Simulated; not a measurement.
## MoP (P-6m2), random displacements

Theory: DFT LDA, scalar-relativistic, plane waves, PAW. Settings: plane waves to 420 eV, k-mesh 10×10×10 (Γ-centred), cold smearing 0.02 eV. No spin polarisation. Energies are free energies at this smearing, counted from the undisturbed cell; pressure is positive in compression.

Reference structure (as given, not relaxed at this level, and it needn't be the usual structure):

```yaml
crystal:
  lattice:
    - [-1.61150, -2.79120, -3.19100]
    - [1.61150, 2.79120, -3.19100]
    - [4.83450, -2.79120, 0.00000]
  atoms:
    - { symbol: Mo, position: [0.50000, 0.50000, 0.00000] }
    - { symbol: Mo, position: [0.25000, 0.75000, 0.50000] }
    - { symbol: Mo, position: [0.75000, 0.25000, 0.50000] }
    - { symbol: Mo, position: [0.00000, 0.00000, 0.00000] }
    - { symbol: P, position: [0.25000, 0.25000, 0.33333] }
    - { symbol: P, position: [0.00000, 0.50000, 0.83333] }
    - { symbol: P, position: [0.50000, 0.00000, 0.83333] }
    - { symbol: P, position: [0.75000, 0.75000, 0.33333] }
```

The atoms are displaced (Å, in the unstrained cell):

| atom | ux | uy | uz |
| --- | --- | --- | --- |
| Mo1 | 0.120 | -0.040 | 0.094 |
| Mo2 | -0.090 | 0.121 | 0.284 |
| Mo3 | 0.398 | -0.343 | -0.078 |
| Mo4 | -0.373 | 0.440 | -0.084 |
| P5 | -0.288 | -0.079 | -0.287 |
| P6 | 0.170 | -0.078 | -0.046 |
| P7 | -0.033 | 0.073 | -0.011 |
| P8 | 0.095 | -0.093 | 0.127 |

The cell is not strained.

**Question.** What are the energy change, the stress and the forces?

**Answer.** ΔE = 1091.1 meV/atom; stress (xx, yy, zz, yz, xz, xy; compression positive) (23.59, 31.90, 35.70, -7.16, 9.05, -14.02) GPa.
```tsv
atom	Fx (eV/Å)	Fy	Fz
Mo1	-6.63	3.73	-6.04
Mo2	0.83	-1.60	-4.18
Mo3	-8.65	6.67	-1.02
Mo4	3.56	-9.20	2.21
P5	6.16	-4.76	6.90
P6	2.30	2.84	-4.23
P7	2.34	0.34	5.22
P8	0.10	1.98	1.13
```

Cost: 1 run of about 1.6 core-minutes, on Intel Xeon 6975P-C (Granite Rapids) (shared hosts).